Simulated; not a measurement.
## Two states of YbFe₂

```yaml
crystal:
  lattice:
    - [0.00000, 3.60683, 3.60683]
    - [3.60683, 0.00000, 3.60683]
    - [3.60683, 3.60683, 0.00000]
  atoms:
    - { symbol: Yb, position: [0.00000, 0.00000, 0.00000] }
    - { symbol: Yb, position: [0.25000, 0.25000, 0.25000] }
    - { symbol: Fe, position: [0.62500, 0.62500, 0.62500] }
    - { symbol: Fe, position: [0.12500, 0.62500, 0.62500] }
    - { symbol: Fe, position: [0.62500, 0.62500, 0.12500] }
    - { symbol: Fe, position: [0.62500, 0.12500, 0.62500] }
```

Level: PBE; 420 eV; 6×6×6 Γ-centred mesh; cold occupations (width 0.2379 eV); the program, fixed geometry.

State A: Fe3 up, Fe4 up, Fe5 up, Fe6 up (collinear spin). State B: Yb1 down, Yb2 down, Fe3 up, Fe4 down, Fe5 up, Fe6 down (collinear spin).

Q: Which state is lower, and how do they differ?

A: State A is lower by 62.9 meV an atom at zero smearing; in free energy at this smearing B lies +70.5 meV an atom from A.

```csv
state,free energy (meV/atom),largest moment in a small sphere (μB),net moment (μB/cell),gap on mesh (eV),pressure (GPa),largest force (eV/Å)
A,0.0,1.90,7.66,metal,-1.3,0.00
B,70.5,1.75,0.62,metal,-1.8,0.02
```

Origin: a database entry at a rescaled volume. Caveats: wide smearing; f shells without a U or exact exchange are poorly placed.

Cost: of two timed runs behind this (inputs of 6 atoms), the shorter needed 90 s of wall time and the longer 5.8 min, on one thread (processor not recorded). The program was a development build.
